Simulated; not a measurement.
Li3Ga2 (R-3m)

These are results of an electronic-structure code, DFT PBE, scalar-relativistic, plane waves, PAW, not measurements.

Settings: cutoff 420 eV, Γ-centred mesh 12×12×12 on the computed 5-atom cell, Gaussian smearing of 0.10 eV; no spin polarisation.

The structure is relaxed at this level of theory with its symmetry kept. Whether it is the stable form of this composition wasn't checked.

```
CELL_PARAMETERS angstrom
2.18615 1.26218 4.60501
-2.18615 1.26218 4.60501
0.00000 -2.52435 4.60501
ATOMIC_POSITIONS crystal
Li 0.40365 0.40365 0.40365
Li 0.59635 0.59635 0.59635
Li 0.00000 0.00000 0.00000
Ga 0.79931 0.79931 0.79931
Ga 0.20069 0.20069 0.20069
```

**Question.** Formation energy from the elements' standard states (uncorrected)?

**Answer.** -0.330 eV/atom.

**Question.** Density of states at the Fermi level?

**Answer.** 0.99 states/eV per cell.

**Question.** Löwdin character within 0.5 eV of the Fermi level?

**Answer.** Ga 4p 76 %, Ga 4s 8 %, unprojected 9 %.

**Question.** Bader charges (e)?

**Answer.** Li (2 in the cell) 0.82, Li (1 in the cell) 0.82, Ga (2 in the cell) -1.23.

Run times: 3 timed runs behind this took 3.3 to 94 s of wall time each, on one thread of Arm Neoverse V2 (where recorded). Of these: PBE single point, 94 s. Some hosts were shared with other jobs. The program was a development build.
